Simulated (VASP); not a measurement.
Crystal: PbAu2.

```xyz
6
Lattice="0.0000 3.9635 3.9635 3.9635 0.0000 3.9635 3.9635 3.9635 0.0000" Properties=species:S:1:pos:R:3 pbc="T T T"
Pb    5.9452    5.9452    5.9452
Pb    3.9635    3.9635    3.9635
Au    2.9726    0.9909    2.9726
Au    2.9726    2.9726    0.9909
Au    0.9909    2.9726    2.9726
Au    0.9909    0.9909    0.9909
```

| Property | Result |
| --- | --- |
| Program | VASP 6.6.1 |
| Task | relaxation of cell and atoms |
| Functional | RPBE |
| Potentials or basis | VASP PAW PBE potentials, release 64 (Pb_d, Au) |
| Cutoff | 600 eV |
| k mesh | 6 × 6 × 6 |
| Occupations | fermi-dirac, width 0.05 eV |
| Spin | no spin polarisation |

At the start: pressure 10.1 GPa; volume 20.75 Å³/atom.

Task: How do energy, volume and symmetry change on relaxing?

Result: Over 3 steps the energy falls by 63.1 meV/atom and the volume is 23.01 Å³/atom (+10.9 %); space group Fd-3m (No. 227, to 0.05 Å).

The path:
| step | energy change (eV) | largest force (eV/Å) | pressure (GPa) | volume (Å³) |
| --- | --- | --- | --- | --- |
| 1 | 0.0000 | 0.0000 | 10.10 | 124.53 |
| 2 | -0.1887 | 0.0000 | -4.78 | 149.63 |
| 3 | -0.3784 | 0.0000 | -0.03 | 138.04 |

Final structure:
```
Pb Au
1.0
     0.00000    4.10199    4.10199
     4.10199    0.00000    4.10199
     4.10199    4.10199    0.00000
Pb Au
2 4
Direct
  0.75000 0.75000 0.75000
  0.50000 0.50000 0.50000
  0.12500 0.62500 0.12500
  0.12500 0.12500 0.62500
  0.62500 0.12500 0.12500
  0.12500 0.12500 0.12500
```

Caveat: the PAW data sets were made with another functional, which shifts forces and pressure a little; the volume moved by +11 % from the deposited cell, more than functionals usually miss.

Timing: the RPBE cell relaxation behind this (6 atoms in its input) took 6.7 min of wall time on one MPI rank of Intel Xeon Platinum 8259CL (Skylake/Cascade Lake). Launch command: `mpirun -np 1 vasp_std > vasp.out`. The host was shared with other jobs.
